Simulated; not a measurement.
Ta6O, 14 atoms in the cell. The cell holds a slab with vacuum, 14 atoms: a = 5.720 Å, b = 5.720 Å, c = 23.905 Å, α = 90.00°, β = 90.00°, γ = 109.47°.  The cell isn't the ideal one: O2 (upright) over a hollow site of the (1 1 0) slab of Ta, cut from the database cell, not relaxed.

```yaml
Program: an electronic-structure code
Task: single point
Functional: PBE
Potentials_or_basis: built-in PAW
Cutoff: "420 eV (not typed: the program's choice for these potentials)"
k_mesh: 5 × 5 × 1
Occupations: fermi-dirac, width 0.05 eV
Spin: no spin polarisation
Boundary_along_the_surface_normal: dipole_correction
Miller: "[1, 1, 0]"
Adsorbate: O2
Bulk_formula: Ta
```

Potentials or basis: built-in PAW.

Launch:

```bash
$ dft run input.yaml --threads 4 --pin off --max-ram 11264MiB --backend cpu --events-out ev --progress --plain --runs-dir out
```

Hardware: 4 threads of Arm Neoverse V1, on a shared host.

**Question.** How long does it take, and how much memory?

**Answer.** Run time: 21 s on 4 threads of Arm Neoverse V1 (shared host), peak memory 1.7 GiB. Counts: scf iterations 13, plane waves 14447, k points 9, bands 101.
